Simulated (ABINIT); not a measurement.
# Ge2Mo (I4/mmm) in ABINIT: band structure with PBEsol

Aim: the band structure of Ge2Mo with PBEsol.

Everything below comes from runs of ABINIT 10.8.3 (patched build). Logs are shortened: lines on timing, memory, paths and dates and some standing lists are left out, and cuts for length are marked. The log counts tension as positive stress, the text compression.

**1. The structure**

It takes space group I4/mmm (No. 139, tetragonal). Conventional cell: a = 3.320 Å, b = 3.320 Å, c = 8.186 Å, α = 90.00°, β = 90.00°, γ = 90.00°. Mo (site symmetry 4/mmm) is surrounded by 10 Ge at 2.70 to 2.77 Å. Around Ge (site symmetry 4mm) lie 5 Ge at 2.65 to 2.76 Å and 5 Mo at 2.70 to 2.77 Å.

The cell comes from a database or a generator and needn't be the stable form of this composition.

**2. Band structure, PBEsol**

run.abi reads:

```
ndtset 2

pp_dirpath "./"
pseudos "Mo.GGA_PBE-JTH.xml, Ge.GGA_PBE-JTH.xml"

acell 3*1.0 Angstrom
rprim
    -1.6600964644     1.6600964644     4.0931896642
     1.6600964644    -1.6600964644     4.0931896642
     1.6600964644     1.6600964644    -4.0931896642
ntypat 2
znucl 42 32
natom 3
typat 1 2 2
xcart
     0.0000000000     0.0000000000     0.0000000000
     0.0000000000     0.0000000000     5.2339037690
     0.0000000000     0.0000000000    10.2361111140

ecut 22.0
pawecutdg 44.0
pawxcdev 0

ixc -116133

occopt 3
tsmear 0.05 eV

nstep 100

iomode 3
prtwf 0
prteig 0
prtebands 0
enunit 1
prtden1 1

kptopt1 1
ngkpt1 11 11 11
nshiftk1 1
shiftk1 0.0 0.0 0.0
nband1 26
tolvrs1 1.0e-9

iscf2 -2
getden2 1
nband2 32
nbdbuf2 4
tolwfr2 1.0e-11
kptopt2 -10
ndivsm2 5
prteig2 1
prtvol2 -3
kptbounds2
     0.0000000000     0.0000000000     0.0000000000
    -0.5000000000     0.5000000000     0.0000000000
    -0.5000000000     0.5000000000    -0.0822456460
    -0.2911228230     0.2911228230    -0.2911228230
     0.0000000000     0.0000000000     0.0000000000
     0.5000000000     0.5000000000    -0.5000000000
     0.2911228230     0.7088771770    -0.7088771770
     0.0000000000     0.5000000000    -0.5000000000
    -0.2500000000     0.7500000000    -0.2500000000
     0.0822456460     0.9177543540    -0.5000000000
     0.5000000000     0.5000000000    -0.5000000000
```

Potentials or basis: JTH PAW PBE v2.0.

Run with:

```bash
> abinit run.abi > log 2>&1
```

run.abo:

```text
.Version 10.8.3 of ABINIT
 DATASET    1 : space group I4/m m m (#139); Bravais tI (body-center tetrag.)
================================================================================
 Values of the parameters that define the memory need for DATASET  1.
     intxc =       0    ionmov =       0      iscf =      17    lmnmax =      18
     lnmax =       6     mgfft =      40  mpssoang =       3    mqgrid =    3001
     natom =       3  nloc_mem =       2    nspden =       1   nspinor =       1
    nsppol =       1      nsym =      16    n1xccc =       1    ntypat =       2
    occopt =       3   xclevel =       2
       mpw =        1524          nfft =       64000          nkpt =         126
 PAW method is used; the additional fine FFT grid is defined by:
   mgfftf=        54    nfftf =    157464
================================================================================
================================================================================

 DATASET    2 : space group I4/m m m (#139); Bravais tI (body-center tetrag.)
================================================================================
 Values of the parameters that define the memory need for DATASET  2.
     intxc =       0    ionmov =       0      iscf =      -2    lmnmax =      18
     lnmax =       6     mgfft =      40  mpssoang =       3    mqgrid =    3001
     natom =       3  nloc_mem =       2    nspden =       1   nspinor =       1
    nsppol =       1      nsym =      16    n1xccc =       1    ntypat =       2
    occopt =       3   xclevel =       2
       mpw =        1533          nfft =       64000          nkpt =         179
 PAW method is used; the additional fine FFT grid is defined by:
   mgfftf=        54    nfftf =    157464
================================================================================
================================================================================

--------------------------------------------------------------------------------
------------- Echo of variables that govern the present computation ------------
--------------------------------------------------------------------------------
 -outvars: echo values of preprocessed input variables --------
            acell      1.8897261259E+00  1.8897261259E+00  1.8897261259E+00 Bohr
              amu      9.59400000E+01  7.26100000E+01
             ecut      2.20000000E+01 Hartree
           enunit           1
           getden1          0
           getden2          1
             iscf1         17
             iscf2         -2
              ixc     -116133
           jdtset        1    2
           kptopt1          1
           kptopt2        -10
         kptrlatt       11    0    0      0   11    0      0    0   11
          kptrlen1     6.90168085E+01
          kptrlen2     3.00000000E+01
            natom           3
            nband1         26
            nband2         32
           nbdbuf1          0
           nbdbuf2          4
           ndtset           2
           ndivsm1          0
           ndivsm2          5
            ngfft          40      40      40
          ngfftdg          54      54      54
             nkpt1        126
             nkpt2        179
            nstep         100
             nsym          16
           ntypat           2
           occopt           3
        pawecutdg      4.40000000E+01 Hartree
         pawxcdev           0
        prtebands           0
           prteig1          0
           prteig2          1
           prtvol1          0
           prtvol2         -3
            prtwf           0
            rprim     -1.6600964644E+00  1.6600964644E+00  4.0931896642E+00
                       1.6600964644E+00 -1.6600964644E+00  4.0931896642E+00
                       1.6600964644E+00  1.6600964644E+00 -4.0931896642E+00
           shiftk1     0.00000000E+00  0.00000000E+00  0.00000000E+00
           shiftk2     5.00000000E-01  5.00000000E-01  5.00000000E-01
          spgroup         139
           tolvrs1     1.00000000E-09
           tolvrs2     0.00000000E+00
           tolwfr1     0.00000000E+00
           tolwfr2     1.00000000E-11
           tsmear      1.83746611E-03 Hartree
            typat      1  2  2
           useylm           1
           xangst      0.0000000000E+00  0.0000000000E+00  0.0000000000E+00
[... 237 lines left out ...]
 R(3)=  3.1371277  3.1371277 -7.7350074  G(3)=  0.1593815  0.1593815  0.0000000
 Unit cell volume ucvol=  3.0449847E+02 bohr^3
 Angles (23,13,12)=  1.38803514E+02  1.38803514E+02  5.96745809E+01 degrees

 Coarse grid specifications (used for wave-functions):

 getcut: wavevector=  0.0000  0.0000  0.0000  ngfft=  40  40  40
         ecut(hartree)=     22.000   => boxcut(ratio)=   2.12457

 Fine grid specifications (used for densities):

 getcut: wavevector=  0.0000  0.0000  0.0000  ngfft=  54  54  54
         ecut(hartree)=     44.000   => boxcut(ratio)=   2.02881
--------------------------------------------------------------------------------

================================================================================
 Non-SCF case, kpt    1 (  0.00000  0.00000  0.00000), residuals and eigenvalues=
  9.92E-12  6.05E-12  7.25E-12  8.03E-12  7.01E-12  6.05E-12  7.85E-12  7.56E-12
  8.63E-12  8.49E-12  5.65E-12  9.00E-12  3.75E-12  3.58E-12  3.41E-12  1.74E-12
  3.35E-12  9.13E-12  3.21E-12  3.72E-12  2.69E-12  8.69E-12  4.43E-12  7.01E-12
  5.67E-12  5.72E-12  3.24E-12  6.07E-12  7.74E-12  8.98E-09  2.12E-06  1.75E-05
 -1.7660E+00 -8.1527E-01 -8.1416E-01 -8.1416E-01 -4.3649E-01 -4.3640E-01
 -4.3580E-01 -4.3473E-01 -4.3473E-01 -4.3344E-01 -4.3323E-01 -4.3323E-01
 -4.3320E-01 -4.3153E-01 -3.0709E-02  2.4923E-01  2.9641E-01  3.7073E-01
  3.8190E-01  3.8190E-01  4.8208E-01  5.6999E-01  5.9984E-01  6.0031E-01
  6.0031E-01  6.4775E-01  6.4775E-01  6.5639E-01  7.8496E-01  9.7742E-01
  1.0202E+00  1.0202E+00
[... 1944 lines left out ...]
  4.4826E-01  4.4846E-01  4.5123E-01  4.5288E-01  4.8489E-01  5.7878E-01
  6.2740E-01  7.3616E-01  7.8711E-01  8.0014E-01  8.0195E-01  8.6243E-01
  8.7249E-01  8.7604E-01
 Non-SCF case, kpt  179 (  0.50000  0.50000 -0.50000), residuals and eigenvalues=
  5.26E-12  5.33E-12  6.96E-12  2.23E-12  4.75E-12  4.28E-12  7.65E-12  9.18E-12
  8.43E-12  5.96E-12  7.84E-12  4.65E-12  5.22E-12  6.16E-12  5.52E-12  4.76E-12
  2.40E-12  5.44E-12  6.57E-12  4.41E-12  5.87E-12  9.39E-12  3.88E-12  8.52E-12
  6.04E-12  9.30E-12  2.24E-12  5.19E-12  1.79E-10  1.84E-10  6.04E-12  3.85E-09
 -1.7660E+00 -8.1569E-01 -8.1416E-01 -8.1416E-01 -4.3876E-01 -4.3680E-01
 -4.3641E-01 -4.3641E-01 -4.3618E-01 -4.3282E-01 -4.3185E-01 -4.3165E-01
 -4.3165E-01 -4.3092E-01  3.3756E-02  8.4575E-02  3.6269E-01  4.1154E-01
  4.4853E-01  4.4853E-01  4.5270E-01  4.5270E-01  4.8322E-01  5.7721E-01
  6.2678E-01  7.3559E-01  7.8985E-01  8.0307E-01  8.0307E-01  8.6045E-01
  8.7228E-01  8.7228E-01

--- !ResultsGS
iteration_state: {dtset: 2, }
comment   : Summary of ground state results
lattice_vectors:
- [ -3.1371277,   3.1371277,   7.7350074, ]
- [  3.1371277,  -3.1371277,   7.7350074, ]
- [  3.1371277,   3.1371277,  -7.7350074, ]
lattice_lengths: [   8.91703,    8.91703,    8.91703, ]
lattice_angles: [138.804, 138.804,  59.675, ] # degrees, (23, 13, 12)
lattice_volume:   3.0449847E+02
convergence: {deltae:  0.000E+00, res2:  0.000E+00, residm:  9.996E-12, diffor:  0.000E+00, }
etotal    :  -2.59981783E+02
entropy   :   0.00000000E+00
fermie    :   4.66920058E-01
cartesian_stress_tensor: null
pressure_GPa: null
xred      :
- [  0.0000E+00,   0.0000E+00,   0.0000E+00, Mo]
- [  3.3833E-01,   3.3833E-01,   0.0000E+00, Ge]
- [  6.6167E-01,   6.6167E-01,   0.0000E+00, Ge]
cartesian_forces: null
force_length_stats: {min: null, max: null, mean: null, }
...

 Integrated electronic density in atomic spheres:
 ------------------------------------------------
 Atom  Sphere_radius  Integrated_density
    1        2.20740         11.30842282
    2        2.30477         12.42289581
    3        2.30477         12.42289581

================================================================================

 ----iterations are completed or convergence reached----

 Mean square residual over all n,k,spin=   61.099E-13; max=  99.958E-13
 reduced coordinates (array xred) for    3 atoms
       0.000000000000      0.000000000000      0.000000000000
       0.338325710109      0.338325710109      0.000000000000
       0.661674289891      0.661674289891      0.000000000000

 cartesian coordinates (angstrom) at end:
    1      0.00000000000000     0.00000000000000     0.00000000000000
    2      0.00000000000000    -0.00000000000000     2.76966259950510
    3      0.00000000000000    -0.00000000000000     5.41671672889490
 length scales=  1.889726125908  1.889726125908  1.889726125908 bohr
              =  1.000000000000  1.000000000000  1.000000000000 angstroms
 Eigenvalues (   eV  ) for nkpt= 179  k points:
 kpt#   1, nband= 32, wtk=  1.00000, kpt=  0.0000  0.0000  0.0000 (reduced coord)
 -48.05540  -22.18451  -22.15446  -22.15446  -11.87753  -11.87518  -11.85877  -11.82965
 -11.82965  -11.79453  -11.78884  -11.78884  -11.78787  -11.74256   -0.83562    6.78200
   8.06559   10.08807   10.39193   10.39193   13.11799   15.51029   16.32257   16.33533
  16.33533   17.62626   17.62626   17.86134   21.35985   26.59689   27.76180   27.76199
 kpt#   2, nband= 32, wtk=  1.00000, kpt= -0.0167  0.0167  0.0000 (reduced coord)
 -48.05533  -22.18440  -22.15492  -22.15487  -11.87757  -11.87499  -11.85886  -11.82968
 -11.82961  -11.79431  -11.79023  -11.78896  -11.78641  -11.74247   -0.82754    6.78933
   8.04679   10.08966   10.37492   10.41878   13.08920   15.46137   16.20894   16.33750
  16.43969   17.50268   17.68216   18.01496   21.41131   26.55928   27.53650   27.80706
 kpt#   3, nband= 32, wtk=  1.00000, kpt= -0.0333  0.0333  0.0000 (reduced coord)
 -48.05515  -22.18410  -22.15631  -22.15609  -11.87776  -11.87440  -11.85916  -11.83017
 -11.82955  -11.79367  -11.79194  -11.78937  -11.78452  -11.74222   -0.80333    6.81117
   7.99321   10.09448   10.32461   10.49613   13.00369   15.32898   16.08945   16.34378
  16.53400   17.33186   17.83549   18.27520   21.56177   26.46197   27.01976   27.92788
 kpt#   4, nband= 32, wtk=  1.00000, kpt= -0.0500  0.0500  0.0000 (reduced coord)
 -48.05485  -22.18361  -22.15861  -22.15811  -11.87815  -11.87345  -11.85958  -11.83094
[... 864 lines left out ...]
 -48.05489  -22.19548  -22.15638  -22.15619  -11.93865  -11.88604  -11.87587  -11.87432
 -11.86956  -11.77813  -11.75064  -11.74696  -11.74532  -11.72520    0.94322    2.33317
   9.82852   11.04211   12.17570   12.19086   12.19725   12.33768   13.29792   15.87580
  17.12275   20.07734   21.23013   21.54567   21.74210   23.61837   23.75789   24.10977
 kpt# 178, nband= 32, wtk=  1.00000, kpt=  0.4833  0.5167 -0.5000 (reduced coord)
 -48.05507  -22.19588  -22.15500  -22.15495  -11.93900  -11.88597  -11.87548  -11.87509
 -11.86905  -11.77780  -11.75100  -11.74606  -11.74564  -11.72580    0.92471    2.30938
   9.85897   11.15903   12.19776   12.20312   12.27853   12.32341   13.19443   15.74928
  17.07251   20.03180   21.41848   21.77300   21.82223   23.46798   23.74160   23.83819
 kpt# 179, nband= 32, wtk=  1.00000, kpt=  0.5000  0.5000 -0.5000 (reduced coord)
 -48.05513  -22.19601  -22.15453  -22.15453  -11.93915  -11.88592  -11.87533  -11.87533
 -11.86893  -11.77760  -11.75118  -11.74578  -11.74578  -11.72605    0.91854    2.30140
   9.86926   11.19854   12.20517   12.20517   12.31858   12.31858   13.14898   15.70655
  17.05559   20.01655   21.49288   21.85270   21.85270   23.41408   23.73597   23.73597

== END DATASET(S) ==============================================================
================================================================================

 -outvars: echo values of variables after computation  --------
            acell      1.8897261259E+00  1.8897261259E+00  1.8897261259E+00 Bohr
           etotal1    -2.5998178297E+02
            fcart1     6.7055887236E-31  7.2280144833E-20  4.0794319108E-31
                       5.0854807263E-21 -1.3947480894E-19 -1.4851271028E-03
                      -5.0854807270E-21  6.7194664105E-20  1.4851271028E-03
            rprim     -1.6600964644E+00  1.6600964644E+00  4.0931896642E+00
                       1.6600964644E+00 -1.6600964644E+00  4.0931896642E+00
                       1.6600964644E+00  1.6600964644E+00 -4.0931896642E+00
           strten1     1.0114815475E-04  1.0114815475E-04  2.9264556611E-05
                       0.0000000000E+00  0.0000000000E+00  0.0000000000E+00
           xangst      0.0000000000E+00  0.0000000000E+00  0.0000000000E+00
                       4.3097145365E-17 -4.3097145365E-17  2.7696625995E+00
                       4.9056720529E-17 -4.9056720529E-17  5.4167167289E+00
             xred      0.0000000000E+00  0.0000000000E+00  0.0000000000E+00
                       3.3832571011E-01  3.3832571011E-01  0.0000000000E+00
                       6.6167428989E-01  6.6167428989E-01  0.0000000000E+00
 Calculation completed.
```

Wall time 8.1 min (1 thread of Arm Neoverse V2, shared host); peak memory 0.28 GiB.

What came out:

```
Free energy                                           : -7074.4647 eV
Pressure                                              : -2.3 GPa
Largest force                                         : 0.076 eV/Å
Band gap on the k mesh                                : none (metal or under the smearing width)
Valence electrons inside the program's atomic spheres : Mo 11.31; Ge 12.42
```

Forces on the atoms (eV/Å):
```
Mo   0.000  0.000  0.000
Ge   0.000  0.000 -0.076
Ge   0.000  0.000  0.076
```

Levels at the corners of the path, in eV from the Fermi level:
| point | band 17 | band 18 | band 19 | band 20 | band 21 | band 22 | band 23 | band 24 | band 25 | band 26 |
| --- | --- | --- | --- | --- | --- | --- | --- | --- | --- | --- |
| Γ | -4.64 | -2.62 | -2.31 | -2.31 | 0.41 | 2.80 | 3.62 | 3.63 | 3.63 | 4.92 |
| X | -5.99 | -5.25 | -3.95 | -2.66 | -1.06 | 1.87 | 2.08 | 3.14 | 3.34 | 4.50 |
| Y | -5.13 | -4.06 | -3.98 | -2.55 | -1.60 | 1.57 | 1.93 | 1.97 | 4.82 | 5.35 |
| S | -6.51 | -2.41 | -2.23 | -2.10 | -0.07 | 1.36 | 3.42 | 3.72 | 4.35 | 4.64 |
| Γ | -4.64 | -2.62 | -2.31 | -2.31 | 0.41 | 2.80 | 3.62 | 3.63 | 3.63 | 4.92 |
| Z | -2.84 | -1.51 | -0.50 | -0.50 | -0.39 | -0.39 | 0.44 | 3.00 | 4.35 | 7.31 |
| S1 | -6.51 | -2.41 | -2.23 | -2.10 | -0.07 | 1.36 | 3.42 | 3.72 | 4.35 | 4.64 |
| N | -4.72 | -4.35 | -2.27 | -2.14 | -0.12 | 1.82 | 2.81 | 3.54 | 3.79 | 6.25 |
| P | -5.68 | -5.68 | -2.64 | -1.85 | -1.85 | -0.15 | 1.87 | 3.91 | 4.39 | 4.39 |
| Y1 | -5.13 | -4.06 | -3.98 | -2.55 | -1.60 | 1.57 | 1.93 | 1.97 | 4.82 | 5.35 |
| Z | -2.84 | -1.51 | -0.50 | -0.50 | -0.39 | -0.39 | 0.44 | 3.00 | 4.35 | 7.31 |

Caveat: the PAW data sets were made with another functional, which shifts forces and pressure a little.
